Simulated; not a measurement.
Li₆TeO₆ — field gradients at the nuclei

The cell is a computed structure from the Materials Project (it need not be an observed phase), atoms as given.

Space group R-3:H (No. 148); a = 5.8195, c = 13.7140 Å, γ = 120.00°.

| site | Wyckoff | site symmetry | x | y | z |
| --- | --- | --- | --- | --- | --- |
| Li | 18f | 1 | 0.2801 | 0.9221 | 0.4369 |
| Te | 3a | -3. | 0.0000 | 0.0000 | 0.0000 |
| O | 18f | 1 | 0.3128 | 0.9311 | 0.5841 |

One atom of each set is listed; the run and its k-mesh use a cell of 13 atoms with edges of 5.67, 5.67, 5.67 Å.

The numbers come from a DFT calculation (PBE, plane waves and PAW, scalar-relativistic, 420 eV cutoff, Γ-centred 5×5×5 k-points, Fermi–Dirac smearing 0.02 eV).

Conventions: |V_zz| ≥ |V_yy| ≥ |V_xx|, η = (V_xx − V_yy)/V_zz, C_Q = eQV_zz/h. ν_Q = 3|C_Q|/[2I(2I − 1)].

Li-7: I = 3/2, Q = -40.10 mb; 17O: I = 5/2, Q = -25.58 mb. Q values from Pyykkö, Mol. Phys. 116, 1328 (2018).

Task: Which values are expected at the nuclei?

Result: 

| site | atoms | first shell | C_Q (MHz) | η | ν_Q (MHz) |
| --- | --- | --- | --- | --- | --- |
| Li | 6 | 4 O at 1.93–2.10 Å; also 1 O at 2.65 Å | 0.173 | 0.65 | 0.087 |
| O | 6 | 4 Li at 1.93–2.10 Å, 1 Te at 1.96 Å; also 1 Li at 2.65 Å | -6.80 | 0.18 | 1.02 |

At O V_zz points along its one bond to Te (within 1°).

Te has no stable isotope with a ground-state quadrupole moment in the table, so these sites are left out.

Without spin–orbit coupling the gradients at and beside Te can be off by some per cent, at some sites by more. With these PAW files V_zz is typically within 2 to 3 % of all-electron values, but misses above 10 % occur on Li.

Hardware: 1 thread of Arm Neoverse V2 (aarch64; 8 cores open to the job, memory cap 2.5 GiB, no GPU), a shared host with a load of 0.8 a core. Wall time 14 s, CPU time 14 s, peak memory 0.49 GiB.
